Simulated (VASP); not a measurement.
The system is HfTe3.

```
Hf Te
1.0
     5.94675    0.00000    0.00000
     0.00000    3.98451    0.00000
    -1.41911    0.00000   10.32160
Hf Te
2 6
Direct
  0.28725 0.75000 0.15903
  0.71275 0.25000 0.84097
  0.43865 0.75000 0.67997
  0.56135 0.25000 0.32003
  0.76262 0.75000 0.04953
  0.23738 0.25000 0.95047
  0.90236 0.75000 0.67333
  0.09764 0.25000 0.32667
```

The cell is a database's computed one.

```yaml
Program: VASP 6.6.1
Task: relaxation of cell and atoms
Functional: PBEsol
Potentials_or_basis: VASP PAW PBE potentials, release 64 (Hf_pv, Te)
Cutoff: 600 eV
k_mesh: 6 × 10 × 4
Occupations: methfessel-paxton, width 0.1 eV
Spin: no spin polarisation
```

At the start: pressure -2.3 GPa; volume 30.57 Å³/atom.

Task: How do energy, volume and symmetry change on relaxing?

Result: Over 32 steps the energy falls by 31.1 meV/atom and the volume is 27.91 Å³/atom (-8.7 %); space group P2_1/m (No. 11, to 0.05 Å).

The path:
| step | energy change (eV) | largest force (eV/Å) | pressure (GPa) | volume (Å³) |
| --- | --- | --- | --- | --- |
| 1 | 0.0000 | 0.4409 | -2.26 | 244.57 |
| 2 | -0.1106 | 0.7384 | 1.57 | 229.63 |
| 3 | -0.1181 | 0.6607 | 0.74 | 232.47 |
| 4 | -0.1932 | 0.2293 | 0.30 | 230.44 |
| 5 | -0.1958 | 0.1885 | 0.23 | 230.01 |
| 6 | -0.2152 | 0.1064 | -0.29 | 231.02 |
| 7 | -0.2152 | 0.1067 | -0.30 | 231.02 |
| 8 | -0.2185 | 0.1309 | 0.17 | 229.39 |
| 9 | -0.2185 | 0.1335 | 0.19 | 229.28 |
| 10 | -0.2216 | 0.1235 | 0.17 | 229.01 |
| 11 | -0.2282 | 0.0989 | 0.11 | 228.22 |
| 12 | -0.2296 | 0.2285 | 0.01 | 226.62 |
| 13 | -0.2310 | 0.1578 | 0.05 | 227.29 |
| 14 | -0.2353 | 0.1277 | -0.08 | 227.09 |
| 15 | -0.2393 | 0.0659 | -0.36 | 226.65 |
| 16 | -0.2430 | 0.0676 | -0.08 | 225.15 |
| 17 | -0.2442 | 0.0786 | 0.17 | 223.92 |
| 18 | -0.2468 | 0.0512 | 0.04 | 223.65 |
| 19 | -0.2472 | 0.0404 | -0.04 | 223.49 |
| 20 | -0.2479 | 0.0276 | 0.01 | 223.22 |
| 21 | -0.2480 | 0.0210 | 0.03 | 223.07 |
| 22 | -0.2480 | 0.0207 | 0.04 | 223.04 |
| 23 | -0.2482 | 0.0276 | -0.02 | 223.19 |
| 24 | -0.2482 | 0.0350 | -0.08 | 223.34 |
| 25 | -0.2483 | 0.0307 | -0.05 | 223.28 |
| 26 | -0.2484 | 0.0267 | 0.02 | 223.07 |
| 27 | -0.2485 | 0.0205 | 0.02 | 223.08 |
| 28 | -0.2486 | 0.0125 | 0.00 | 223.11 |
| 29 | -0.2487 | 0.0118 | 0.01 | 223.11 |
| 30 | -0.2487 | 0.0123 | 0.02 | 223.12 |
| 31 | -0.2488 | 0.0106 | -0.01 | 223.24 |
| 32 | -0.2488 | 0.0098 | -0.02 | 223.28 |

Final structure:
```cif
data_structure
_symmetry_space_group_name_H-M 'P 1'
_symmetry_Int_Tables_number 1
_cell_length_a 5.8600
_cell_length_b 3.8279
_cell_length_c 10.0471
_cell_angle_alpha 90.000
_cell_angle_beta 97.802
_cell_angle_gamma 90.000
_cell_volume 223.28
loop_
_atom_site_label
_atom_site_type_symbol
_atom_site_fract_x
_atom_site_fract_y
_atom_site_fract_z
_atom_site_occupancy
Hf1 Hf 0.28945 0.75000 0.16832 1
Hf2 Hf 0.71055 0.25000 0.83168 1
Te1 Te 0.42465 0.75000 0.66761 1
Te2 Te 0.57535 0.25000 0.33239 1
Te3 Te 0.76396 0.75000 0.05400 1
Te4 Te 0.23604 0.25000 0.94600 1
Te5 Te 0.91368 0.75000 0.66248 1
Te6 Te 0.08632 0.25000 0.33752 1
```

Caveat: the PAW data sets were made with another functional, which shifts forces and pressure a little; this functional lacks dispersion, which binds the layers, so the pressure and a relaxed spacing across them are unreliable.

Run time: the PBEsol cell relaxation behind this (8 atoms in its input) took 48 min of wall time on 4 MPI ranks of Intel Xeon Platinum 8488C (Sapphire Rapids). Launch command: `mpirun -np 4 vasp_std > vasp.out`. The host was shared with other jobs, which can slow a run.
